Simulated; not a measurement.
# YbAs (Fm-3m): test of the smearing width, by script

How much does the smearing width move the energy of YbAs (Fm-3m)? Aim: a test of the smearing width, for YbAs (Fm-3m), run from a script.

Program: an electronic-structure code through its Python package. Level of theory: DFT PBE, plane waves, PAW. These are calculated values, not measurements.

**What is known from experiment.**

Shubnikov–de Haas oscillations in flux-grown single crystals, with the field along [001], give cyclotron masses of 0.175 m₀ for the α electron pocket, 0.256 m₀ for the β hole pocket and 0.541 m₀ for the γ hole pocket, from Lifshitz–Kosevich fits [1]. They compare with calculated masses of the same extremal orbits, not with band-edge curvatures. Coupling to phonons and interactions between electrons raise them above bare band masses. The Fermi surface resembles that of non-magnetic LuAs; the source takes this as a sign of localized 4f states in the temperature range of its analysis [1].

Earlier work, quoted in the same paper, gives type-III antiferromagnetic order below 0.5 K, with a reduced moment of 0.85 μB per Yb [1]. The low ordering temperature, against an exchange scale near 10 K, was first attributed to the Kondo effect; the source suggests that magnetic frustration could be the cause [1]. The ordering temperature alone is therefore a poor test of calculated exchange constants. The moment needs a calculation with spin-orbit coupling and the crystal field: the free Yb³⁺ ion has roughly 4 μB, and a spin-only moment near 1 μB would agree only by accident.

Sources

[1] "Extremely large magnetoresistance and compensated Fermi surfaces in the antiferromagnetic semimetal YbAs" (2019, arXiv:1906.11383)

This is context; the session makes no direct comparison.

## 1. The structure

It takes space group Fm-3m (No. 225, cubic). Conventional cell: a = 5.698 Å, b = 5.698 Å, c = 5.698 Å, α = 90.00°, β = 90.00°, γ = 90.00°. Around Yb (site symmetry m-3m) lie 6 As at 2.85 Å. As (site symmetry m-3m) has 6 Yb at 2.85 Å as nearest neighbours.

No structure file is read: the coordinates are typed or built in the script.

## 2. The code

Contents of run_smear.py:

```python
"""Smearing width test for YbAs."""

import dft as az
import matplotlib.pyplot as plt


def main() -> None:
    structure = (
        az.Lattice.of((0.0, 2.849, 2.849), (2.849, 0.0, 2.849), (2.849, 2.849, 0.0))
        .atom("Yb", (0.0, 0.0, 0.0))
        .atom("As", (0.5, 0.5, 0.5))
    )

    calc = (
        structure.calculation()
        .functional("pbe")
        .basis(470)
        .kpoints(8)
    )

    rows = []
    for value in [0.5, 0.3, 0.2, 0.1]:
        summary = calc.occupations("cold", width=value).run(threads=1).report
        rows.append((value, summary["free_energy_ev"] / len(summary["lattice"]["sites"]), summary["n_iterations"], summary["n_kpoints"]))

    print("  width (eV)   F/atom (eV)    iterations      k-points")
    for row in rows:
        print(f"{str(row[0]):>12s}  {row[1]:12.5f}  {row[2]:12d}  {row[3]:12d}")

    # differences from the last row
    for row in rows[:-1]:
        shift = 1000 * (row[1] - rows[-1][1])
        print(f"{row[0]}: {shift:+.2f} meV/atom" + ("  (within 5 meV)" if abs(shift) < 5 else ""))
    plt.figure(figsize=(4.5, 3))
    plt.plot([str(row[0]) for row in rows], [1000 * (row[1] - rows[-1][1]) for row in rows], "o-")
    plt.xlabel("width (eV)")
    plt.ylabel("F - F(last) (meV/atom)")
    plt.tight_layout()
    plt.savefig("smear.png", dpi=100)


if __name__ == "__main__":
    main()
```

## 3. What the engine is handed

The package turns the script's settings into the engine's input (first run):

```yaml
crystal:
  lattice:
    - [0.0, 2.849, 2.849]
    - [2.849, 0.0, 2.849]
    - [2.849, 2.849, 0.0]
  atoms:
    - { symbol: Yb, position: [0.0, 0.0, 0.0] }
    - { symbol: As, position: [0.5, 0.5, 0.5] }
basis:
  ecutwfc: 470.0
kpoints:
  mp_grid:
    grid: [8, 8, 8]
hamiltonian:
  xc: pbe
scf:
  occupations:
    method: cold
    width: 0.5
```

## 4. Launch

Started as:

```sh
> python run_smear.py
```

The log of the run:

```text
  width (eV)   F/atom (eV)    iterations      k-points
         0.5   -9326.46903            13            29
         0.3   -9326.57043            12            29
         0.2   -9326.62991            12            29
         0.1   -9326.69293            11            29
0.5: +223.91 meV/atom
0.3: +122.51 meV/atom
0.2: +63.02 meV/atom
```

Wall time 19 s (1 thread of Arm Neoverse N1, shared host); peak memory 0.43 GiB.

## 5. Inputs of later runs

The engine's inputs for the other runs:

Run 2, against run 1:

```diff
@@ -19 +19 @@
-    width: 0.5
+    width: 0.3
```

Run 3, against run 1:

```diff
@@ -19 +19 @@
-    width: 0.5
+    width: 0.2
```

Run 4, against run 1:

```diff
@@ -19 +19 @@
-    width: 0.5
+    width: 0.1
```

## 6. Run by run

One row for each of the 4 runs:

```csv
run,width (eV),energy from run 4 (meV/atom),the same at zero width (meV/atom),SCF cycles,CPU time (s)
1,0.5,223.91,148.68,13,4.8
2,0.3,122.51,76.93,12,4
3,0.2,63.02,28.10,12,4
4,0.1,0.00,0.00,11,3.9
```

Energies are free energies F = E - TS of the smeared occupations. 

## 7. Summary of results

| quantity | value |
| --- | --- |
| runs compared | 4 |
| last run but one, from the last | +63.02 meV/atom |
| within 5 meV/atom of the last run from | no earlier run |

In words: Going from 0.1 to 0.5 eV changes F by +223.9 meV an atom. This scheme is built to cancel the term in the square of the width, but that needs a smooth density of states and a fine mesh, and here a sizeable shift remains. Caveats:
- Semilocal functionals put the nearly full 4f shell of Yb too close to the Fermi level.
- For a metal this k-point mesh is coarse: on a finer one energies can move by several to tens of meV an atom and pressures by half a GPa or more, differences at one mesh by less.
- The narrowest width needs the finest mesh, so the last row is no converged reference.
